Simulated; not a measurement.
A trial cell of Gd2O3, before relaxation:

```
Gd O
1.0
     3.98108    0.00000    0.00000
    -1.99054    3.44771    0.00000
     0.00000    0.00000    6.59793
Gd O
2 3
Direct
  0.00000 0.00000 0.79403
  0.00000 0.00000 0.20597
  0.33333 0.66667 0.00000
  0.66667 0.33333 0.00000
  0.00000 0.00000 0.50000
```

These are results of an electronic-structure code, DFT PBE, scalar-relativistic, plane waves, PAW, not measurements. Cutoff 420 eV, Gaussian smearing, Γ-centred meshes. Cell and atoms relax first on a coarse mesh and then on a finer one. In between, the cell is made exact in the group found at 0.06 Å. In metals the finer mesh still leaves noise of several meV/atom or more. The steps can't lower the symmetry of their start, moments included. Collinear spin, starting moments 7 -7 0 0 0 μB in the order of the atoms.

A guess keeps its type if space group and coordination stay and the shape of the cell changes little (axis ratios within about 15 %, angles within 6°); the volume may change.

Question: Does it keep its structure type, or change into something else?

Answer: It keeps its type. The symmetry stays P6/mmm (No. 191). The volume per atom shrinks by 2.4 %, from 18.1 to 17.7 Å³. The shortest distance goes from 1.94 Å (Gd–O) to 2.07 Å (Gd–O). The ratio c/a of the conventional cell changes by a factor of 1.04. Counting neighbours within 15 % of an atom's shortest distance, the start has Gd 1, O 2/3 and the end Gd 1, O 2/3.

The last run used collinear spin, a 12×12×6 mesh (in the run's order of axes) for its 5-atom cell and Gaussian smearing of 0.10 eV. In such compounds of Gd a zero gap at this level may well be an artefact, since no Hubbard U is applied. The magnetic state reached may not be the lowest. Symmetry constrained the relaxation, so the result can be a saddle point. Another cell of Gd2O3 relaxed alike, in P-3m1 (a Materials Project cell), lies 1.22 eV/atom lower, so this cell isn't the stable form at this level.

In counts of neighbours, a slash parts the counts of unlike sites.

Wall-clock times with 5 atoms in the input, where recorded: PBE single point, 11 s; PBE cell relaxation (3 runs), 28 to 91 s each. They ran on one thread of AMD EPYC 9R45 (Zen 5). Launch command: `dft run input.yaml --threads 1 --pin off --max-ram 2560MiB --backend cpu --events-out ev --progress --plain --runs-dir out`. This isn't a like-for-like benchmark. The hosts were shared, and the program was a development build.
